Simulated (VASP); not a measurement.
# Al3GaN4 (P-43m) in VASP: single point with PBE

Aim: the single point of Al3GaN4 with PBE.

All numbers are computed with VASP 6.6.1; they aren't measurements. Logs are shortened: lines on timing, memory, paths and dates and some standing lists are left out, and cuts for length are marked.

### Step 1. The structure

It takes space group P-43m (No. 215, cubic). The conventional cell has a = 4.401 Å, b = 4.401 Å, c = 4.401 Å, α = 90.00°, β = 90.00°, γ = 90.00°. Al (site symmetry -42m) has 4 N at 1.89 Å as nearest neighbours. Ga (site symmetry -43m) is surrounded by 4 N at 1.95 Å. N (site symmetry 3m) has 3 Al at 1.89 Å and 1 Ga at 1.95 Å as nearest neighbours.

The cell comes from a database or a generator and needn't be the stable form of this composition.

### Step 2. Single point, PBE

INCAR reads:

```
PREC = Accurate
ENCUT = 520
EDIFF = 1E-6
ISMEAR = 0
SIGMA = 0.1
LREAL = F
LASPH = T
NELM = 60
ALGO = Normal
ISIF = 2
LWAVE = F
LCHARG = F
GGA = PE
NBANDS = 31
```

KPOINTS reads:

```
regular mesh
0
Gamma
  4 4 4
```

POSCAR reads:

```
Al3GaN4
1.0
    4.4014385300      0.0000000000      0.0000000000
    0.0000000000      4.4014385300      0.0000000000
    0.0000000000      0.0000000000      4.4014385300
Al Ga N
3 1 4
Direct
    0.5000000000      0.5000000000      0.0000000000
    0.5000000000      0.0000000000      0.5000000000
    0.0000000000      0.5000000000      0.5000000000
    0.0000000000      0.0000000000      0.0000000000
    0.7441634300      0.7441634300      0.2558365700
    0.7441634300      0.2558365700      0.7441634300
    0.2558365700      0.7441634300      0.7441634300
    0.2558365700      0.2558365700      0.2558365700
```

Potentials or basis: VASP PAW PBE potentials, release 64 (Al, Ga_d, N).

Launch:

```
cat potpaw_PBE.64/Al/POTCAR potpaw_PBE.64/Ga_d/POTCAR potpaw_PBE.64/N/POTCAR > POTCAR
mpirun -np 1 vasp_std > vasp.out
```

OUTCAR:

```text
PREC = Accurate
   ENCUT = 520
   EDIFF = 1E-6
   ISMEAR = 0
   LREAL = F
   LASPH = T
   NELM = 60
   ISIF = 2
   GGA = PE

 ion  position               nearest neighbor table
   1  0.500  0.500  0.000-   5 1.89   6 1.89   7 1.89   8 1.89   3 3.11   4 3.11   2 3.11   2 3.11
                             3 3.11   2 3.11   4 3.11   2 3.11   3 3.11   4 3.11   3 3.11   4 3.11
   2  0.500  0.000  0.500-   5 1.89   6 1.89   7 1.89   8 1.89   3 3.11   4 3.11   1 3.11   1 3.11
                             4 3.11   1 3.11   3 3.11   1 3.11   3 3.11   4 3.11   4 3.11   3 3.11
   3  0.000  0.500  0.500-   5 1.89   6 1.89   7 1.89   8 1.89   2 3.11   4 3.11   1 3.11   1 3.11
                             4 3.11   2 3.11   4 3.11   4 3.11   1 3.11   2 3.11   1 3.11   2 3.11
   4  0.000  0.000  0.000-   5 1.95   6 1.95   7 1.95   8 1.95   2 3.11   3 3.11   1 3.11   2 3.11
                             3 3.11   1 3.11   3 3.11   3 3.11   1 3.11   2 3.11   2 3.11   1 3.11
   5  0.744  0.744  0.256-   1 1.89   2 1.89   3 1.89   4 1.95
   6  0.744  0.256  0.744-   1 1.89   2 1.89   3 1.89   4 1.95
   7  0.256  0.744  0.744-   1 1.89   2 1.89   3 1.89   4 1.95
   8  0.256  0.256  0.256-   1 1.89   2 1.89   3 1.89   4 1.95

  LATTYP: Found a simple cubic cell.
 ALAT       =     4.4014385300

  Lattice vectors:

 A1 = (   4.4014385300,   0.0000000000,   0.0000000000)
 A2 = (   0.0000000000,   4.4014385300,   0.0000000000)
 A3 = (   0.0000000000,   0.0000000000,   4.4014385300)

Analysis of symmetry for initial positions (statically):
=====================================================================
 Subroutine PRICEL returns:
 Original cell was already a primitive cell.

 Routine SETGRP: Setting up the symmetry group for a
 simple cubic supercell.

 Subroutine GETGRP returns: Found 24 space group operations
 (whereof 24 operations were pure point group operations)
 out of a pool of 48 trial point group operations.

The static configuration has the point symmetry T_d .

Analysis of symmetry for dynamics (positions and initial velocities):
=====================================================================
 Subroutine PRICEL returns:
 Original cell was already a primitive cell.

 Routine SETGRP: Setting up the symmetry group for a
 simple cubic supercell.

 Subroutine GETGRP returns: Found 24 space group operations
 (whereof 24 operations were pure point group operations)
 out of a pool of 48 trial point group operations.

The dynamic configuration has the point symmetry T_d .

 Subroutine INISYM returns: Found 24 space group operations
 (whereof 24 operations are pure point group operations),
 and found     1 'primitive' translations

----------------------------------------------------------------------------------------

                                     Primitive cell

  volume of cell :      85.2676

  direct lattice vectors                    reciprocal lattice vectors
     4.401438530  0.000000000  0.000000000     0.227198447  0.000000000  0.000000000
     0.000000000  4.401438530  0.000000000     0.000000000  0.227198447  0.000000000
     0.000000000  0.000000000  4.401438530     0.000000000  0.000000000  0.227198447

  length of vectors
     4.401438530  4.401438530  4.401438530     0.227198447  0.227198447  0.227198447

  position of ions in fractional coordinates (direct lattice)
     0.500000000  0.500000000  0.000000000
     0.500000000  0.000000000  0.500000000
     0.000000000  0.500000000  0.500000000
     0.000000000  0.000000000  0.000000000
     0.744163430  0.744163430  0.255836570
     0.744163430  0.255836570  0.744163430
     0.255836570  0.744163430  0.744163430
     0.255836570  0.255836570  0.255836570

  ion indices of the primitive-cell ions
   primitive index   ion index
                 1           1
                 2           2
                 3           3
                 4           4
                 5           5
                 6           6
                 7           7
                 8           8

----------------------------------------------------------------------------------------

 KPOINTS: regular mesh

Automatic generation of k-mesh.
 Grid dimensions read from file:
 generate k-points for:    4    4    4

 Generating k-lattice:

  Cartesian coordinates                     Fractional coordinates (reciprocal lattice)
     0.056799612  0.000000000  0.000000000     0.250000000  0.000000000  0.000000000
     0.000000000  0.056799612  0.000000000     0.000000000  0.250000000  0.000000000
     0.000000000  0.000000000  0.056799612     0.000000000  0.000000000  0.250000000

  Length of vectors
     0.056799612  0.056799612  0.056799612

  Shift w.r.t. Gamma in fractional coordinates (k-lattice)
     0.000000000  0.000000000  0.000000000

 Subroutine IBZKPT returns following result:
 ===========================================

 Found     10 irreducible k-points:

 Following reciprocal coordinates:
            Coordinates               Weight
  0.000000  0.000000  0.000000      1.000000
  0.250000  0.000000  0.000000      6.000000
  0.500000  0.000000  0.000000      3.000000
  0.250000  0.250000  0.000000     12.000000
  0.500000  0.250000  0.000000     12.000000
  0.500000  0.500000  0.000000      3.000000
  0.250000  0.250000  0.250000      8.000000
  0.500000  0.250000  0.250000     12.000000
  0.500000  0.500000  0.250000      6.000000
  0.500000  0.500000  0.500000      1.000000
   k-points           NKPTS =     10   k-points in BZ     NKDIM =     10   number of bands    NBANDS=     31
   number of dos      NEDOS =    301   number of ions     NIONS =      8
   total plane-waves  NPLWV =  46656
   dimension x,y,z NGX =    36 NGY =   36 NGZ =   36
   dimension x,y,z NGXF=    72 NGYF=   72 NGZF=   72
   ions per type =               3   1   4
   NGX,Y,Z   is equivalent  to a cutoff of  13.60, 13.60, 13.60 a.u.
   NGXF,Y,Z  is equivalent  to a cutoff of  27.19, 27.19, 27.19 a.u.
 SYSTEM =  unknown system
   PREC   = accura    normal or accurate (medium, high low for compatibility)
   ISTART =      0    job   : 0-new  1-cont  2-samecut
   ICHARG =      2    charge: 1-file 2-atom 10-const
   ISPIN  =      1    spin polarized calculation?
   LNONCOLLINEAR =      F non collinear calculations
   LSORBIT =      F    spin-orbit coupling
   LASPH  =      T    aspherical Exc in radial PAW
   ENCUT  =  520.0 eV  38.22 Ry    6.18 a.u.   8.18  8.18  8.18*2*pi/ulx,y,z
   NELM   =     60;   NELMIN=  2; NELMDL= -5     # of ELM steps
   EDIFF  = 0.1E-05   stopping-criterion for ELM
   LREAL  =      F    real-space projection
   EDIFFG = 0.1E-04   stopping-criterion for IOM
   NSW    =      0    number of steps for IOM
   IBRION =     -1    ionic relax: 0-MD 1-quasi-New 2-CG
   NFREE  =      0    steps in history (QN), initial steepest desc. (CG)
   ISIF   =      2    stress and relaxation
   ISYM   =      2    0-nonsym 1-usesym 2-fastsym
   POTIM  = 0.5000    time-step for ionic-motion
   TEBEG  =    0.0;   TEEND  =   0.0 temperature during run
   PSTRESS=    0.0 pullay stress
   NELECT =      42.0000    total number of electrons
   NUPDOWN=      -1.0000    fix difference up-down
   EMIN   =  10.00;   EMAX   =-10.00  energy-range for DOS
   EFERMI =   0.00;   METHOD = LEGACY
   ISMEAR =     0;   SIGMA  =   0.10  broadening in eV -4-tet -1-fermi 0-gaus
   EFERMI_NEDOS =   21; number of points for ismear=-14 and -15
   IALGO  =     38    algorithm
   IMIX   =      4    mixing-type and parameters
     AMIX     =   0.40;   BMIX     =  1.00
     AMIX_MAG =   1.60;   BMIX_MAG =  1.00
  volume/ion in A,a.u.               =      10.66        71.93
  Fermi-wavevector in a.u.,A,eV,Ry     =   1.292895  2.443217 22.743196  1.671578
  Thomas-Fermi vector in A             =   2.424575
   LORBIT       =      0    0 simple, 1 ext, 2 COOP (PROOUT), +10 PAW based schemes
   GGA     = PE    functional components
   LHFCALC =     F    Hartree Fock is set to
   AEXX    =    0.0000 exact exchange contribution
   IVDW    =     0    specifies the selected vdW correction
   LEPSILON=     F    determine dielectric tensor
   LRPA    =     F    only Hartree local field effects (RPA)
 non-spin polarized calculation
 Gauss-broadening in eV      SIGMA  =   0.10
  energy-cutoff  :      520.00
  volume of cell :       85.27
 maximum number of plane-waves:      2320
 NGX is ok and might be reduce to    36
   NGX = 17   NGY = 17   NGZ = 17

 number of electron      41.9999993 magnetization

 Free energy of the ion-electron system (eV)
  ---------------------------------------------------
  ext. energy  EPLUGINS =         0.00000000
  ---------------------------------------------------
  free energy    TOTEN  =       -56.65246909 eV

  energy without entropy =      -56.65246909  energy(sigma->0) =      -56.65246909

 E-fermi :   6.2389     XC(G=0): -11.1400

 val. band max:        5.7545975295   @ k =   0.0000   0.0000   0.0000
 cond. band min:       9.2053926139   @ k =   0.0000   0.0000   0.0000
 fundamental gap:      3.4507950844
 Fermi energy:         6.2389107714

 k-point     1 :       0.0000    0.0000    0.0000
  band No.  band energies     occupation
      1      -9.4385      2.00000
      2      -7.6895      2.00000
      3      -7.6895      2.00000
      4      -7.6895      2.00000
      5      -6.8968      2.00000
      6      -6.8968      2.00000
[... 23 lines left out ...]
     30      17.7114      0.00000
     31      17.7114      0.00000

 k-point     2 :       0.2500    0.0000    0.0000
  band No.  band energies     occupation
      1      -9.1589      2.00000
      2      -7.8349      2.00000
      3      -7.7034      2.00000
      4      -7.7034      2.00000
      5      -6.8940      2.00000
      6      -6.8866      2.00000
[... 264 lines left out ...]
 k-point    10 :       0.5000    0.5000    0.5000
  band No.  band energies     occupation
      1      -8.0436      2.00000
      2      -8.0436      2.00000
      3      -8.0436      2.00000
      4      -7.5052      2.00000
      5      -6.8599      2.00000
      6      -6.8599      2.00000
[... 23 lines left out ...]
     30      16.5498      0.00000
     31      16.5597      0.00000

------------------------ aborting loop because EDIFF is reached ----------------------------------------

  FORCE on cell =-STRESS in cart. coord.  units (eV):
  Direction    XX          YY          ZZ          XY          YZ          ZX
  --------------------------------------------------------------------------------------
  -------------------------------------------------------------------------------------
  Total        2.5496989      2.5496989      2.5496989      0.0000000     -0.0000000      0.0000000
  in kB       47.9088284     47.9088284     47.9088284      0.0000000     -0.0000000      0.0000000
  external PRESSURE =      47.9088284 kB  Pullay stress =       0.0000000 kB

 VOLUME and BASIS-vectors are now :
 -----------------------------------------------------------------------------
  energy-cutoff  :      520.00
  volume of cell :       85.27
      direct lattice vectors                 reciprocal lattice vectors
     4.401438530  0.000000000  0.000000000     0.227198447  0.000000000  0.000000000
     0.000000000  4.401438530  0.000000000     0.000000000  0.227198447  0.000000000
     0.000000000  0.000000000  4.401438530     0.000000000  0.000000000  0.227198447

 POSITION                                       TOTAL-FORCE (eV/Angst)
 -----------------------------------------------------------------------------------
      2.20072      2.20072      0.00000        -0.000000      0.000000      0.000000
      2.20072      0.00000      2.20072        -0.000000      0.000000      0.000000
      0.00000      2.20072      2.20072        -0.000000      0.000000      0.000000
      0.00000      0.00000      0.00000        -0.000000      0.000000      0.000000
      3.27539      3.27539      1.12605        -0.022336     -0.022336      0.022336
      3.27539      1.12605      3.27539        -0.022336      0.022336     -0.022336
      1.12605      3.27539      3.27539         0.022336     -0.022336     -0.022336
      1.12605      1.12605      1.12605         0.022336      0.022336      0.022336
 -----------------------------------------------------------------------------------
    total drift:                                0.000000      0.000000      0.000000

  FREE ENERGIE OF THE ION-ELECTRON SYSTEM (eV)
  ---------------------------------------------------
  free  energy   TOTEN  =       -56.6524690864 eV

  energy  without entropy=      -56.6524690864  energy(sigma->0) =      -56.65246909
```

It took 26 s on 1 thread of Intel Xeon Platinum 8488C (Sapphire Rapids), shared host; peak memory 0.2 GiB.

Results:

- Free energy: -56.6525 eV
- Pressure: 4.8 GPa
- Largest force: 0.039 eV/Å
- Band gap on the k mesh: 3.45 eV, direct

Forces on the atoms (eV/Å):
```
Al   0.000  0.000  0.000
Al   0.000  0.000  0.000
Al   0.000  0.000  0.000
Ga   0.000  0.000  0.000
N   -0.022 -0.022  0.022
N   -0.022  0.022 -0.022
N    0.022 -0.022 -0.022
N    0.022  0.022  0.022
```

Levels at points of the mesh, in eV from the valence-band top:
| k point | band 18 | band 19 | band 20 | band 21 | band 22 | band 23 | band 24 | band 25 |
| --- | --- | --- | --- | --- | --- | --- | --- | --- |
| (0.00, 0.00, 0.00) | -1.97 | 0.00 | 0.00 | 0.00 | 3.45 | 3.45 | 3.45 | 3.52 |
| (0.50, 0.00, 0.00) | -1.21 | -1.21 | -0.93 | -0.93 | 5.63 | 5.68 | 6.16 | 6.16 |
| (0.50, 0.50, 0.00) | -0.84 | -0.55 | -0.52 | -0.52 | 7.32 | 7.58 | 7.58 | 7.83 |
| (0.50, 0.50, 0.50) | -0.61 | -0.36 | -0.36 | -0.36 | 5.54 | 7.04 | 7.04 | 7.04 |

Expect the measured gap to be larger: semilocal functionals such as PBE lack the derivative discontinuity.
